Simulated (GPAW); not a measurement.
The system is MoS2.

```
Mo S
1.0
     3.22746    0.00000    0.00000
    -1.61373    2.79507    0.00000
     0.00000    0.00000    6.31247
Mo S
1 2
Direct
  0.00000 0.00000 0.50000
  0.66667 0.33333 0.74468
  0.33333 0.66667 0.25532
```

Measurements of this composition are mostly on another form, of space group No. 194.

- Program: GPAW 26.7.0
- Task: relaxation of cell and atoms
- Functional: LDA
- Potentials or basis: the program's PAW data sets (release 1.2.1) made for this functional
- Cutoff: 600 eV
- Basis: pw
- k mesh: 7 × 7 × 3
- Occupations: fermi-dirac, width 0.05 eV
- Spin: no spin polarisation

At the start: pressure -6.1 GPa; volume 18.98 Å³/atom.

Task: Where does the relaxation end?

Result: Over 14 steps the energy falls by 38.1 meV/atom and the volume is 16.39 Å³/atom (-13.6 %); space group P-3m1 (No. 164, to 0.05 Å).

The path:
```csv
step,energy change (eV),largest force (eV/Å),pressure (GPa),volume (Å³)
1,0.0000,0.2166,-6.14,56.94
2,-0.0213,0.0212,-4.59,56.36
3,-0.0506,0.4716,-0.20,54.64
4,-0.0580,0.4687,0.21,54.25
5,-0.0844,0.1844,0.42,52.52
6,-0.0863,0.0730,-0.09,52.30
7,-0.0870,0.0227,-0.32,52.17
8,-0.0882,0.0335,-0.57,51.98
9,-0.0915,0.1356,-1.00,51.49
10,-0.0980,0.2501,-1.39,50.62
11,-0.1057,0.2881,-1.37,49.68
12,-0.1115,0.1835,-1.06,49.37
13,-0.1130,0.0183,-0.12,48.77
14,-0.1143,0.0121,-0.08,49.17
```

Final structure:
```
Mo S
1.0
     3.15085    0.00000    0.00000
    -1.57542    2.72871    0.00000
     0.00000    0.00000    5.71932
Mo S
1 2
Direct
  0.00000 0.00000 0.50000
  0.66667 0.33333 0.77220
  0.33333 0.66667 0.22780
```

Caveat: the real-space grid changes only in steps as the cell moves.

Cost: the LDA cell relaxation behind this (3 atoms in its input) took 85 s of wall time on one thread of AMD EPYC 9R45 (Zen 5). The host was shared with other jobs.
